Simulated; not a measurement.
Write the native input for the program that does the following.

```
Task                : density of states
Functional          : PBE
Dispersion          : D4
Potentials or basis : PseudoDojo stringent (PBE files)
Cutoff              : 1388 eV
Density cutoff      : 5551 eV
k mesh              : 8 × 8 × 8
Occupations         : methfessel-paxton, width 0.1 eV
Spin                : spin-orbit coupling, no magnetisation
```

The system is SnP.

```
Sn P
1.0
     0.00000    2.77934    2.77934
     2.77934    0.00000    2.77934
     2.77934    2.77934    0.00000
Sn P
1 1
Direct
  0.50000 0.50000 0.50000
  0.00000 0.00000 0.00000
```

The cell comes from a database or a generator and needn't be the stable form of this composition.

The input as run:

input.yaml

```yaml
crystal:
  lattice:
    - [0.0, 2.7793363473, 2.7793363473]
    - [2.7793363473, 0.0, 2.7793363473]
    - [2.7793363473, 2.7793363473, 0.0]
  atoms:
    - { symbol: Sn, position: [0.5, 0.5, 0.5] }
    - { symbol: P, position: [0.0, 0.0, 0.0] }
hamiltonian:
  xc: pbe
  pseudopotentials: { kind: nc_fr, accuracy: stringent }
  dispersion: d4
magnetization:
  noncollinear: true
  spin_orbit: true
kpoints:
  mp_grid: { grid: [8, 8, 8] }
scf:
  occupations: { method: methfessel_paxton, width: 0.1 }
  n_extra_bands: 6
output:
  forces: true
  stress: true
  eigenvalues: true
  dos: { projected: false, de: 0.05, nscf_kmesh: { grid: [12, 12, 12] } }
```

Potentials or basis: PseudoDojo stringent (PBE files).

Launch:

```sh
$ dft run input.yaml --threads 1 --pin off --max-ram 2560MiB --backend cpu --events-out ev --progress --plain --runs-dir out
```

Results of the run:

| Property | Result |
| --- | --- |
| Pressure | -1.7 GPa |
| Band gap on the k mesh | none (metal or under the smearing width) |
| Density of states at the Fermi level | 0.78 states/eV per cell |

Caveat: pairwise dispersion overbinds metals, which lowers pressure and volume.

Wall time 110 s on 1 thread of Arm Neoverse V1 (shared host), peak memory 0.8 GiB.
